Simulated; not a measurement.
TiSe2 under changes of volume

One of the cells (21.671 Å³/atom); the others are scaled copies at fixed shape and fractional positions:

```
CELL_PARAMETERS angstrom
3.53600 0.00000 0.00000
-1.76800 3.06227 0.00000
0.00000 0.00000 6.00400
ATOMIC_POSITIONS crystal
Se 0.66667 0.33333 0.74480
Se 0.33333 0.66667 0.25520
Ti 0.00000 0.00000 0.00000
```

- Program: an electronic-structure code
- Functional: LDA
- Potentials or basis: built-in PAW
- Cutoff: 420 eV (not typed: the program's choice for these potentials)
- k mesh: 9 × 9 × 5
- Occupations: fermi-dirac, width 0.05 eV
- Spin: spin-orbit coupling, no magnetisation

```tsv
volume (Å³/atom)	energy over the lowest point (meV/atom)	pressure (GPa)	largest force (eV/Å)
20.371	0.00	0.5	0.359
20.804	1.33	-1.4	0.130
21.237	?	?	?
21.671	18.46	-4.8	0.279
22.104	33.28	-6.2	0.463
22.538	51.72	-7.4	0.634
22.971	73.38	-8.5	0.792
```

Task: What does the run at 21.237 Å³/atom give?

Result: Energy over the lowest point 7.65 meV/atom; pressure -3.2 GPa; largest force 0.082 eV/Å.

Worked out: A Birch-Murnaghan fit of order 3 (a polynomial in V^(-2/3)) to the other rows has its minimum at 20.48 Å³/atom with B0 = V·E''(V) = 95 GPa and B' = 4.1 at fixed shape and positions, which overstates the stiffness. It gives 7.65 meV/atom at 21.237 Å³/atom, against the run's 7.65, and -dE/dV = -3.2 GPa, against -3.2.

Energies are extrapolated to zero smearing.

Caveats: the PAW data sets come from PBE, with cores solved anew for the run's functional, which leaves a small shift of forces and pressure.

Run times: 7 timed runs behind this (LDA single point with spin-orbit coupling; inputs of 3 atoms) took 6 to 8.6 s of wall time each (median 6.6 s), on 2 threads of AMD EPYC 9B45 (Zen 5). Launch command: `dft run input.yaml --threads 2 --pin off --max-ram 5120MiB --backend cpu --events-out ev --progress --plain --runs-dir out`. The hosts were shared, and the program was a development build.
